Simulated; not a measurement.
Calculated 17O NMR of the central transition for GaAsO₄

Cell: a refined structure from the COD.

```cif
data_GaAsO4
_symmetry_space_group_name_H-M 'P3_121'
_symmetry_Int_Tables_number 152
_cell_length_a 4.9940
_cell_length_b 4.9940
_cell_length_c 11.3871
_cell_angle_alpha 90.000
_cell_angle_beta 90.000
_cell_angle_gamma 120.000
loop_
_atom_site_label
_atom_site_type_symbol
_atom_site_symmetry_multiplicity
_atom_site_Wyckoff_symbol
_atom_site_fract_x
_atom_site_fract_y
_atom_site_fract_z
Ga Ga 3 a 0.4499 0.0000 0.3333
As As 3 b 0.4480 0.0000 0.8333
O7 O 6 c 0.3985 0.3186 0.3831
O13 O 6 c 0.3967 0.2959 0.8715
```

One atom of each set is listed.

Method: Kohn–Sham DFT, PBE, plane waves and PAW, scalar-relativistic, 420 eV cutoff, Γ-centred 5×5×2 k-points, Fermi–Dirac smearing 0.02 eV.

17O has I = 5/2 and Q = -25.58 mb (Pyykkö 2018); at 7.05 T its Larmor frequency is ν₀ = 40.7 MHz. Only the quadrupole interaction is simulated: positions count from each site's isotropic chemical shift, and shift anisotropy, dipolar and J coupling are left out.

**Question.** Simulate the second-order pattern (static powder, Gaussian broadening 2 kHz) of site O7 (1 As at 1.68 Å, 1 Ga at 1.82 Å, angle 130°).

**Answer.** The calculation gives C_Q = -8.46 MHz and η = 0.49, so ν_Q = 1.27 MHz and the centre of gravity lies at -281 ppm (-11.4 kHz).

(offset (kHz), height): (-57.04, 0), (-53.20, 14), (-49.36, 39), (-45.52, 42), (-41.68, 44), (-37.84, 47), (-34.00, 50), (-30.16, 55), (-26.32, 61), (-22.47, 71), (-18.63, 96), (-14.79, 82), (-10.95, 71), (-7.11, 67), (-3.27, 65), (0.57, 64), (4.41, 56), (8.25, 66), (12.10, 100), (15.94, 59), (19.78, 42), (23.62, 37), (27.46, 12), (31.30, 0)

At O7 V_zz points along the shorter of its two bonds, to As (within 12°).

The calculated pressure of 8 GPa (PBE) comes partly from the unrelaxed atoms: it is 2.7 GPa once they are relaxed in the same cell. The largest force is 0.7 eV/Å, so the atoms aren't at the calculated equilibrium and relaxing them would move these values.

Of two timed runs behind this (inputs of 18 atoms), the shorter needed 32 s of wall time and the longer 93 s, on one thread of Intel Xeon Platinum 8375C (Ice Lake). Launch command: `dft run input.yaml --threads 1 --pin off --max-ram 2560MiB --backend cpu --events-out ev --progress --plain --runs-dir out`. The hosts were shared with other jobs. The program was a development build.
